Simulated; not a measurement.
Bulk crystal (Si$_{2}$W) after relaxation:

```
Si W
1.0
    -1.61450    1.61450    3.93341
     1.61450   -1.61450    3.93341
     1.61450    1.61450   -3.93341
Si W
2 1
Direct
  0.33457 0.33457 0.00000
  0.66543 0.66543 0.00000
  0.00000 0.00000 0.00000
```

Miller indices refer to the conventional cell of I4/mmm (No. 139), a = 3.229 Å, b = 3.229 Å, c = 7.867 Å, α = 90.00°, β = 90.00°, γ = 90.00°.

All numbers below come from an electronic-structure code, DFT PBE, scalar-relativistic, plane waves, PAW. Cutoff 420 eV, Gaussian smearing of 0.10 eV, no spin polarisation. A dipole correction acts along the normal.

The slab isn't stoichiometric, so its surface energy depends on the chemical potentials; it is given with the excess atoms taken from the element's standard state, a limit at which the compound may itself be unstable, so the figure can be too low. The work function read from the bulk's Fermi level differs by 0.53 eV, so the slab's middle doesn't match the bulk reference (too thin, or relaxed to another structure or magnetic state).

A relaxed slab with low-index faces, about a nanometre thick, has these properties:

```
Surface energy with the excess atoms taken from the elements : 2.38 J/m²
Work function                                                : 5.14 eV
```

Task: Which low-index plane was cut, and which atoms end it?

Result: The (001) plane, with Si in the top plane and Si in the bottom one as cut, before relaxation. The planes from bottom to top: Si, Si, W, Si, Si, W, Si, Si.

Spin-orbit coupling is left out, which matters for the bands of heavy elements.

Time and hardware: 6 of the runs behind this took 1.4 s to 1.8 min of wall time each (median 24 s), on one thread of Intel Xeon 6975P-C (Granite Rapids) or Intel Xeon Platinum 8259CL (Skylake/Cascade Lake), where recorded. Among them: PBE single point (2 runs, 3 to 8 atoms), 18 to 30 s each; PBE cell relaxation (3 atoms), 65 s; PBE relaxation (8 atoms), 1.8 min. Each time covers all that its run computed. Some hosts were shared with other jobs. The program was a development build.
